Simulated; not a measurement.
MnRh:

```
CELL_PARAMETERS angstrom
3.04400 0.00000 0.00000
0.00000 3.04400 0.00000
0.00000 0.00000 3.04400
ATOMIC_POSITIONS crystal
Rh 0.50000 0.50000 0.50000
Mn 0.00000 0.00000 0.00000
```

Base run:

```yaml
Program: an electronic-structure code
Functional: PBEsol
Potentials_or_basis: all-electron LAPW, scalar-relativistic
Cutoff: 277 eV (chosen from the basis error)
Basis_error_allowed: 0.001 eV/atom
k_mesh: 9 × 9 × 9
Occupations: fermi-dirac, width 0.05 eV
Spin: collinear spin, ferromagnetic start
Starting_moments: "[0.6, 4.0] μB"
```

Its results: pressure -10.2 GPa; net moment 4.08 μB per cell; site moments Rh +0.52; Mn +3.52 μB.

Q: The run is repeated on the same cell with these changes: functional from PBEsol to PBE. What comes out?

A: Pressure -2.0 GPa; net moment 4.08 μB per cell; site moments Rh +0.52; Mn +3.54 μB.

PBE binds less tightly than PBEsol, so the same cell stands under more pressure.

Wall-clock times with 2 atoms in the input: PBEsol band structure, 6.3 s; PBE band structure, 6.4 s. They ran on 2 threads of AMD EPYC 9R45 (Zen 5). This isn't a like-for-like benchmark. The hosts were shared with other jobs. The program was a development build.
